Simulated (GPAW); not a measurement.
# Sb (R-3m) in GPAW: settings compared

One crystal, Sb, is run at these levels: PBE, r2SCAN+D4, r2SCAN+D3(BJ); tasks: single point, relaxation of cell and atoms.

Program: GPAW 26.7.0. These are calculated values, not measurements. Logs are shortened: lines on timing, memory, paths and dates and some standing lists are left out, and cuts for length are marked. The log counts tension as positive stress, the text compression.

**1. The crystal as given**

It takes space group R-3m (No. 166, trigonal). The conventional cell has a = 4.308 Å, b = 4.308 Å, c = 11.274 Å, α = 90.00°, β = 90.00°, γ = 120.00°. Sb (site symmetry 3m) has 3 Sb at 2.91 Å as nearest neighbours.

**2. Single point, PBE**

Contents of run.py:

```python
from ase import Atoms
from ase.dft.bandgap import bandgap
from ase.io import write
from ase.units import GPa
from gpaw import GPAW, PW

atoms = Atoms(['Sb', 'Sb'],
              cell=[[2.1542, 1.2437279499, 3.758],
                    [-2.1542, 1.2437279499, 3.758],
                    [0.0, -2.4874558998, 3.758]],
              scaled_positions=[[0.76651, 0.76651, 0.76651],
                                [0.23349, 0.23349, 0.23349]],
              pbc=True)

calc = GPAW(mode=PW(600),
            xc='PBE',
            kpts={'size': (8, 8, 8), 'gamma': True},
            occupations={'name': 'methfessel-paxton', 'order': 0, 'width': 0.012},
            nbands=25,
            convergence={'density': 1e-05, 'energy': 1e-05},
            maxiter=150,
            txt='gpaw.txt')
atoms.calc = calc
energy = atoms.get_potential_energy()
forces = atoms.get_forces()
stress = atoms.get_stress()
calc.write('gs.gpw')
write('result.traj', atoms)
print(f'Energy: {energy:.6f} eV')
print('Forces (eV/A):')
print(forces.round(4))
print('Stress (GPa):', (stress / GPa).round(3))
print('Fermi level:', round(calc.get_fermi_level(), 4), 'eV')
print(f'Gap: {bandgap(calc)[0]:.4f} eV, direct: {bandgap(calc, direct=True)[0]:.4f} eV')
```

Potentials or basis: GPAW PAW data sets (gpaw-data 1.2.1), pw.

Run with:

```
$ OMP_NUM_THREADS=1 python run.py
```

gpaw.txt:

```text
__  _  _
 | _ |_)|_||  |
 |__||  | ||/\| - 26.7.0

Input parameters:
  mode=PW(ecut=600.0),
  convergence={'density': 1e-05, 'energy': 1e-05},
  kpts=MonkhorstPack(size=(8, 8, 8), gamma=True),
  maxiter=150,
  nbands=25,
  occupations=Occupations(name='methfessel-paxton', order=0, width=0.012),
  xc=XC(name='PBE')

Diagonalizing LCAO Hamiltonian
Converting LCAO to pw mode

       Sb

       Sb

Atoms  # Å, Bohr magnetons
|   | symbol |         x |         y |        z |    initial magnetic moments |
|---|--------|-----------|-----------|----------|-----------------------------|
| 0 |     Sb |  0.000000 | -0.000000 | 8.641634 | ( 0.0000,  0.0000,  0.0000) |
| 1 |     Sb | -0.000000 | -0.000000 | 2.632366 | ( 0.0000,  0.0000,  0.0000) |

Unit cell  # Å
| periodic |         x |         y |        z |  lengths |    angles |
|----------|-----------|-----------|----------|----------|-----------|
|      yes |  2.154200 |  1.243728 | 3.758000 | 4.506662 | 57.110173 |
|      yes | -2.154200 |  1.243728 | 3.758000 | 4.506662 | 57.110173 |
|      yes |  0.000000 | -2.487456 | 3.758000 | 4.506662 | 57.110173 |

Number of symmetries: 12
Symmetry operations  # r_c * U_cc + t_c -> r_c
|    | kind |            matrix            |
|----|------|------------------------------|
|  0 |  E   |  1, 0, 0,  0, 1, 0,  0, 0, 1 |
|  1 |  σ   |  1, 0, 0,  0, 0, 1,  0, 1, 0 |
|  2 |  σ   |  0, 1, 0,  1, 0, 0,  0, 0, 1 |
|  3 |  C3  |  0, 1, 0,  0, 0, 1,  1, 0, 0 |
|  4 |  C3  |  0, 0, 1,  1, 0, 0,  0, 1, 0 |
|  5 |  σ   |  0, 0, 1,  0, 1, 0,  1, 0, 0 |
|  6 |  C2  |  0, 0,-1,  0,-1, 0, -1, 0, 0 |
|  7 |  S6  |  0, 0,-1, -1, 0, 0,  0,-1, 0 |
|  8 |  S6  |  0,-1, 0,  0, 0,-1, -1, 0, 0 |
|  9 |  C2  |  0,-1, 0, -1, 0, 0,  0, 0,-1 |
| 10 |  C2  | -1, 0, 0,  0, 0,-1,  0,-1, 0 |
| 11 |  i   | -1, 0, 0,  0,-1, 0,  0, 0,-1 |

BZ-sampling:
  Number of BZ points: 512
  Number of IBZ points: 65

  Monkhorst-Pack size: [8, 8, 8]
  Monkhorst-Pack shift: [0.0625, 0.0625, 0.0625]

K-points  # in reciprocal-cell coordinates
|     |                                coordinates |     weight |
|-----|--------------------------------------------|------------|
|   0 | (  0.00000000,   0.00000000,   0.00000000) | 0.00195312 |
|   1 | (  0.12500000,   0.00000000,  -0.12500000) | 0.01171875 |
|   2 | (  0.12500000,   0.00000000,   0.00000000) | 0.01171875 |
|   3 | (  0.12500000,   0.12500000,  -0.12500000) | 0.01171875 |
|   4 | (  0.12500000,   0.12500000,   0.00000000) | 0.01171875 |
|   5 | (  0.12500000,   0.12500000,   0.12500000) | 0.00390625 |
|   6 | (  0.25000000,  -0.12500000,  -0.12500000) | 0.01171875 |
|   7 | (  0.25000000,   0.00000000,  -0.25000000) | 0.01171875 |
|   8 | (  0.25000000,   0.00000000,  -0.12500000) | 0.02343750 |
|   9 | (  0.25000000,   0.00000000,   0.00000000) | 0.01171875 |
| ... |                                            |            |
|  64 | (  0.50000000,   0.50000000,   0.50000000) | 0.00195312 |

Plane wave coefficients: 2032
Cutoff: 600.0 eV

Spin-components: 1 (collinear spins)
Bands:           25
Projectors:      12
Spin-degeneracy: 2
Datatype:        complex128

Parallelization:
  kpt:    1
  domain: 1
  band:   1

Density:
  Valence electrons: 30.0
  Components: 1
  Grid points: [27 27 27]
  Charge: 0.0  # |e|

Potential:
  Grid points: [27 27 27]

species:
  Sb:
    name:    Antimony
    Z:       51.0
    valence: 15
    core:    36
    charge:  0.0  # [|e|]
    compensation charges:
      type: gauss
      rc: 0.36  # [Å]
      lmax: 2
    cutoffs:
      filter: 2.23  # [Å]
      core: 2.23  # [Å]
    projectors
    | kind |    occ | energy [eV] | rcut [Å] |
    |------|--------|-------------|----------|
    |   5s |  2.000 |     -12.815 |    1.154 |
    |   5p |  3.000 |      -4.830 |    1.233 |
    |   4d | 10.000 |     -33.514 |    1.196 |
    |    s |        |      14.396 |    1.154 |
    |    p |        |      22.381 |    1.233 |
    |    d |        |      -6.303 |    1.196 |

    Using partial waves for Sb as LCAO basis

Reference energy: -352563.116496  # eV

eigensolver:
  PPCG
  Converge bands: occupied
  niter=2

density mixing:
  MSR1-Mixer
  Pratt-step length: 0.05
  Maximum mixing coefficient: 0.75
  Old densities: 10
  SVD Regularization: 0.005
  Good broyden scale: 1.0
  Trust region scale: 1.0
  Backstep threshold: 4.0
  History deletion threshold: 6.0
  Fourier metric: weight=20.0, sigma=0.015

occupation numbers:
  Methfessel-Paxton:
    width: 0.0120  # eV
    order: 0

poisson solver:
  ecut: 4800.0  # eV

xc functional:
  name: PBE with 2 nearest neighbor stencil

convergence criteria:
- Maximum integral of absolute [dens]ity change: 1e-05 electrons / valence electron
- Maximum [total energy] change in last 3 cyles: 1e-05 eV / valence electron
- Maximum integral of absolute [eigenst]ate change: 4e-08 eV^2 / valence electron
maximum number of iterations: 150

SCF iterations
|iter     | |      energy | eigst |  dens |
|---------|-|-------------|-------|-------|
|iter:   1| |   -8.797968 | +0.40 |       |
|iter:   2| |   -8.806066 | -1.95 | -1.68 |
|iter:   3| |   -8.807532 | -2.74 | -1.70 |
|iter:   4| |   -8.809116 | -3.29 | -2.21 |
|iter:   5| |   -8.809333 | -4.51 | -2.96 |
|iter:   6| |   -8.809369c| -5.56 | -3.45 |
|iter:   7| |   -8.809370c| -6.81 | -4.30 |
|iter:   8| |   -8.809370c| -7.48c| -4.80 |
|iter:   9| |   -8.809370c| -7.86c| -5.91c|

Converged in 9 steps
Energy contributions relative to reference atoms: (reference = -352563.116496)

Energy contributions:
  Kinetic:           2.393743
  Coulomb:          -3.516203
  Zero:              0.360596
  External:          0.000000
  Xc:               -8.047467
  Entropy:          -0.000079
  Spinorbit:         0.000000
  ----------------------------
  Free energy:      -8.809410
  Extrapolated:     -8.809370

dipole moment: (-0.000000, 0.000000, -0.000002)  # |e|*Ang

Fermi level: 7.034
Eigenvalues  # (at kpt = [0.000, 0.000, 0.000])
| band index |      eig [eV] | occ [0-2] |
|------------|---------------|-----------|
|          0 |       -22.529 |     2.000 |
|        ... |               |           |
|          7 |       -22.325 |     2.000 |
|          8 |       -22.249 |     2.000 |
|          9 |       -22.249 |     2.000 |
|         10 |        -5.767 |     2.000 |
|         11 |         2.141 |     2.000 |
|         12 |         4.866 |     2.000 |
[... 8 lines left out ...]
|         21 |        13.564 |     0.000 |
|         22 |        13.977 |     0.000 |
|        ... |               |           |
|         24 |        14.679 |     0.000 |

No gap
No difference between direct/indirect transitions

Forces  # eV/Ang
|        x |        y |        z |
|----------|----------|----------|
| -0.00000 | -0.00000 | -0.12448 |  # Sb   0
|  0.00000 |  0.00000 |  0.12448 |  # Sb   1

Stress tensor  # eV/Ang^3
|         x |         y |         z |
|-----------|-----------|-----------|
| -0.016381 | -0.000000 | -0.000000 |
| -0.000000 | -0.016381 | -0.000000 |
| -0.000000 | -0.000000 | -0.012174 |

# Writing to gs.gpw (mode='')
```

Run time: 67 s. Hardware: 1 thread of Arm Neoverse V1, shared host; peak memory 0.22 GiB.

What came out:

```yaml
Free_energy: -8.8094 eV
Pressure: 2.4 GPa
Largest_force: 0.124 eV/Å
Band_gap_on_the_k_mesh: none (metal or under the smearing width)
```

Forces on the atoms (eV/Å):
```
Sb   0.000  0.000 -0.124
Sb   0.000  0.000  0.124
```

Stress tensor (GPa, compression positive):
```
2.62 0.00 0.00
0.00 2.62 0.00
0.00 0.00 1.95
```

**3. Relaxation of cell and atoms, r2SCAN+D4**

Contents of run.py:

```python
from ase.calculators.mixing import SumCalculator
from ase.filters import FrechetCellFilter
from ase.io import read, write
from ase.optimize import LBFGS
from dftd4.ase import DFTD4
from gpaw import GPAW, PW

atoms = read('POSCAR')

calc = GPAW(mode=PW(600),
            xc='MGGA_X_R2SCAN+MGGA_C_R2SCAN',
            kpts={'size': (5, 5, 5), 'gamma': True},
            occupations={'name': 'fermi-dirac', 'width': 0.05},
            nbands=25,
            convergence={'density': 1e-05, 'energy': 1e-05},
            maxiter=150,
            txt='gpaw.txt')
atoms.calc = SumCalculator([calc, DFTD4(method='r2scan')])
opt = LBFGS(FrechetCellFilter(atoms), trajectory='relax.traj', logfile='-')
done = opt.run(fmax=0.01, steps=40)
calc.write('gs.gpw')
write('result.traj', atoms)
print('Converged:', done)
print('Cell:', atoms.cell.cellpar().round(4))
print('Volume:', round(atoms.get_volume(), 4))
print(atoms.get_scaled_positions().round(5))
```

Contents of POSCAR:

```
Sb
1.0
    2.1542000000      1.2437279499      3.7580000000
   -2.1542000000      1.2437279499      3.7580000000
    0.0000000000     -2.4874558998      3.7580000000
Sb
2
Direct
    0.7665100000      0.7665100000      0.7665100000
    0.2334900000      0.2334900000      0.2334900000
```

Potentials or basis: GPAW PAW data sets (gpaw-data 1.2.1), pw.

Run with:

```
$ OMP_NUM_THREADS=1 python run.py
```

Run time: 11 min. Hardware: 1 thread of Arm Neoverse V2, shared host; peak memory 0.78 GiB.

Results (log left out):

```yaml
Free_energy: -39.0234 eV
Relaxed_volume: 30.78 Å³/atom
Relaxed_cell: a = 4.528 Å, b = 4.528 Å, c = 4.528 Å, α = 57.30°, β = 57.30°, γ = 57.30°
Space_group_after_relaxing_to_0.05_Å: R-3m (No. 166)
Energy_gained_by_relaxing: 3.1 meV/atom
Ionic_steps: 8
Pressure_after_relaxing: 0.0 GPa
Band_gap_on_the_k_mesh: 0.41 eV, indirect (least direct gap 0.71 eV)
Dispersion_energy_per_atom: -0.167 eV
```

The path:
| step | energy change (eV) | largest force (eV/Å) | pressure (GPa) | volume (Å³) |
| --- | --- | --- | --- | --- |
| 1 | 0.0000 | 0.1414 | 0.62 | 60.41 |
| 2 | -0.0013 | 0.1306 | 0.51 | 60.56 |
| 3 | -0.0060 | 0.0422 | -0.13 | 61.58 |
| 4 | -0.0061 | 0.0300 | -0.11 | 61.58 |
| 5 | -0.0062 | 0.0005 | 0.02 | 61.52 |
| 6 | -0.0062 | 0.0000 | 0.03 | 61.51 |
| 7 | -0.0062 | 0.0033 | 0.05 | 61.53 |
| 8 | -0.0062 | 0.0011 | 0.03 | 61.57 |

Final structure:
```xyz
2
Lattice="2.1710 1.2534 3.7709 -2.1710 1.2534 3.7709 0.0000 -2.5069 3.7709" Properties=species:S:1:pos:R:3 pbc="T T T"
Sb    0.0000    0.0000    8.6927
Sb    0.0000    0.0000    2.6201
```

Levels at points of the mesh, in eV from the valence-band top:
```csv
k point,band 11,band 12,band 13,band 14,band 15,band 16,band 17,band 18,band 19,band 20
"(0.00, 0.00, 0.00)",-13.13,-4.79,-2.06,-1.97,-1.97,2.06,2.81,2.81,5.60,5.60
```

Caveat: the real-space grid changes only in steps as the cell moves; the PAW data sets were made with another functional, which shifts forces and pressure a little; spin-orbit coupling is left out, which moves the levels of the heavy elements; an odd mesh through Γ misses points on the zone boundary, where band edges often lie.

**4. Relaxation of cell and atoms, r2SCAN+D3(BJ)**

run.py: that of step 3 with these lines changed.

```diff
@@ -4,6 +4,6 @@
 from ase.optimize import LBFGS
-from dftd4.ase import DFTD4
+from dftd3.ase import DFTD3
 from gpaw import GPAW, PW
 
-atoms = read('POSCAR')
+atoms = read('Sb.cif')
 
@@ -17,3 +17,3 @@
             txt='gpaw.txt')
-atoms.calc = SumCalculator([calc, DFTD4(method='r2scan')])
+atoms.calc = SumCalculator([calc, DFTD3(method='r2scan', damping='d3bj')])
 opt = LBFGS(FrechetCellFilter(atoms), trajectory='relax.traj', logfile='-')
```

Contents of Sb.cif:

```cif
data_Sb
_cell_length_a 4.50666183
_cell_length_b 4.50666183
_cell_length_c 4.50666183
_cell_angle_alpha 57.11017317
_cell_angle_beta 57.11017317
_cell_angle_gamma 57.11017317
_space_group_name_H-M_alt 'P1'
_space_group_name_Hall 'P 1'
_space_group_IT_number 1
loop_
_space_group_symop_operation_xyz
'x,y,z'
loop_
_atom_site_label
_atom_site_type_symbol
_atom_site_symmetry_multiplicity
_atom_site_Wyckoff_symbol
_atom_site_fract_x
_atom_site_fract_y
_atom_site_fract_z
_atom_site_occupancy
Sb1 Sb 1 a 0.7665100000 0.7665100000 0.7665100000 1
Sb2 Sb 1 a 0.2334900000 0.2334900000 0.2334900000 1
```

Run with:

```
$ OMP_NUM_THREADS=1 python run.py
```

Run time: 7 min. Hardware: 1 thread of Arm Neoverse V2, shared host; peak memory 0.58 GiB.

The run converged. Its results:

| Property | Result |
| --- | --- |
| Free energy | -39.1217 eV |
| Relaxed volume | 30.53 Å³/atom |
| Relaxed cell | a = 4.509 Å, b = 4.509 Å, c = 4.509 Å, α = 57.48°, β = 57.48°, γ = 57.48° |
| Space group after relaxing (to 0.05 Å) | R-3m (No. 166) |
| Energy gained by relaxing | 2.1 meV/atom |
| Ionic steps | 5 |
| Pressure after relaxing | 0.0 GPa |
| Band gap on the k mesh | 0.42 eV, indirect (least direct gap 0.72 eV) |
| Dispersion energy per atom | -0.218 eV |

The path:
```csv
step,energy change (eV),largest force (eV/Å),pressure (GPa),volume (Å³)
1,0.0000,0.1419,0.27,60.41
2,-0.0009,0.1240,0.25,60.48
3,-0.0041,0.0076,0.08,61.00
4,-0.0041,0.0050,0.05,61.02
5,-0.0041,0.0015,0.01,61.06
```

Final structure:
```
Sb
1.0
     4.50901   -0.01447   -0.01002
     2.43635    3.79414   -0.01002
     2.43635    1.32587    3.55495
Sb
2
Direct
  0.76799 0.76799 0.76799
  0.23201 0.23201 0.23201
```

Levels at points of the mesh, in eV from the valence-band top:
```
           k point  band 11  band 12  band 13  band 14  band 15  band 16  band 17  band 18  band 19  band 20
(0.00, 0.00, 0.00)   -13.17    -4.73    -2.05    -1.98    -1.98     2.12     2.85     2.85     5.58     5.58
```

Caveat: the real-space grid changes only in steps as the cell moves; the PAW data sets were made with another functional, which shifts forces and pressure a little; spin-orbit coupling is left out, which moves the levels of the heavy elements; an odd mesh through Γ misses points on the zone boundary, where band edges often lie. Zero-point motion and thermal expansion aren't in these numbers.

**5. The runs side by side**

```tsv
task	level	cell	k mesh	smearing	optimizer	fmax	max steps	gap on the mesh (eV)	pressure (GPa)	relaxed volume (Å³/atom)
single point	PBE	as given	8 × 8 × 8	gaussian 0.012 eV	-	-	-	none	2.4	-
relaxation of cell and atoms	r2SCAN+D4	relaxed	5 × 5 × 5	fermi-dirac 0.05 eV	LBFGS	0.01 eV/Å	40	0.41	0.0	30.78
relaxation of cell and atoms	r2SCAN+D3(BJ)	relaxed	5 × 5 × 5	fermi-dirac 0.05 eV	LBFGS	0.01 eV/Å	40	0.42	0.0	30.53
```

Alike in all rows: potentials or basis GPAW PAW data sets (gpaw-data 1.2.1), pw; no spin polarisation; cutoff (eV) 600.

Caveats: the real-space grid changes only in steps as the cell moves (some runs); the PAW data sets were made with another functional, which shifts forces and pressure a little (some runs); spin-orbit coupling is left out, which moves the levels of the heavy elements (some runs); an odd mesh through Γ misses points on the zone boundary, where band edges often lie (some runs).

Total energies depend on the potentials used, so only differences within one code and one set of settings carry meaning.
